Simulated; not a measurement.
## CaMg: what symmetry allows forces and stress to be

```xyz
2
Lattice="4.0527 0.0000 0.0000 0.0000 4.0527 0.0000 0.0000 0.0000 4.2335" Properties=species:S:1:pos:R:3 pbc="T T T"
Ca    0.0000    0.0000    1.9523
Mg    2.0264    2.0264    0.1644
```

These are results of an electronic-structure code, DFT PBE, scalar-relativistic, plane waves, PAW, not measurements.

Settings: cutoff 420 eV, Γ-centred mesh 10×10×12 on the computed 2-atom cell, Gaussian smearing of 0.10 eV; no spin polarisation.

This distorted cell has space group P4mm, with 8 operations.

Problem. Without a calculation: in which directions can each atom feel a force?

Solution. A force must be left unchanged by every operation that keeps its atom in place, so it lies in the space that those operations leave fixed. Atoms that the group maps onto each other feel forces of one size.
```tsv
atom	site symmetry	operations at the site	equivalent to atom	allowed force (Cartesian)
Ca1	4mm	8	1	along (0.00, 0.00, 1.00)
Mg2	4mm	8	2	along (0.00, 0.00, 1.00)
```

That leaves 2 independent force components of 6, tied by 1 condition that the forces sum to zero, so 1 remains. A relaxation in this cell that keeps the symmetry moves the atoms in these directions alone.

Problem. And the stress tensor?

Solution. It must be invariant under the point group, which leaves 2 independent components: yz, xz, xy vanish; xx = yy.

Problem. Do the computed values obey this?

Solution. Yes. Forces (eV/Å):
```
Ca1  0.000  0.000  0.525
Mg2  0.000  0.000 -0.525
```

Stress (GPa, compression positive, xx yy zz yz xz xy): -1.38 -1.38 -2.28 0.00 0.00 0.00. The program imposes the same operations on density, forces and stress, so this confirms the analysis and is no independent test of the calculation.

Run time: the PBE single point behind this (2 atoms in its input) took 22 s on one thread (processor not recorded). The command was `dft run input.yaml --threads 1 --pin off --max-ram 1331MiB --backend cpu --events-out ev --progress --plain --runs-dir out`. The program was a development build.
